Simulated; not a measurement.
The system is ZrS2.

```
Zr S
1.0
     3.69138    0.00000    0.00000
    -1.84569    3.19683    0.00000
     0.00000    0.00000    6.04108
Zr S
1 2
Direct
  0.00000 0.00000 0.00000
  0.33333 0.66667 0.23791
  0.66667 0.33333 0.76209
```

The cell is a database's computed one.

Base run:

| Item | Value |
| --- | --- |
| Program | unnamed code |
| Functional | PBEsol |
| Potentials or basis | all-electron LAPW, non-relativistic |
| Cutoff | 201 eV |
| Density cutoff | 806 eV |
| Basis error allowed | 0.002 eV/atom |
| k mesh | 8 × 8 × 5 |
| Occupations | fermi-dirac, width 0.05 eV |
| Spin | no spin polarisation |

Its results: band gap on the k mesh 0.91 eV, indirect (least direct gap 1.45 eV); pressure -2.2 GPa; largest force 0.110 eV/Å.

Problem. After a change of settings the same cell gave: band gap on the k mesh 0.98 eV, indirect (least direct gap 1.58 eV); pressure -2.5 GPa; largest force 0.150 eV/Å. Which change was it?
A. potentials or basis from all-electron LAPW, non-relativistic to all-electron LAPW, inner shells corrected to Dirac's equation
B. potentials or basis from all-electron LAPW, non-relativistic to all-electron LAPW, scalar-relativistic; hubbard terms from none to Zr d U = 2 eV
C. functional from PBEsol to r2SCAN; potentials or basis from all-electron LAPW, non-relativistic to all-electron LAPW, scalar-relativistic
D. functional from PBEsol to LDA; potentials or basis from all-electron LAPW, non-relativistic to all-electron LAPW, scalar-relativistic

Solution. A.

Caveats: this functional lacks dispersion, which binds the layers, so the pressure and a relaxed spacing across them are unreliable; relativity is left out, which matters for the heavier elements (some runs).

Not every run made on this cell is shown here.

Cost: 13 timed runs behind this (inputs of 3 atoms) took 7 to 24 s of wall time each (median 19 s), on 2 threads of various Arm Neoverse and Intel Xeon processors. Among them: PBEsol single point, 7.7 s; LDA band structure, 13 s; PBE band structure, 14 s; r2SCAN band structure, 14 s; PBEsol band structure (5 runs), 7 to 21 s each. Each time covers all that its run computed. The hosts were shared, so the times are rough. The program was a development build.
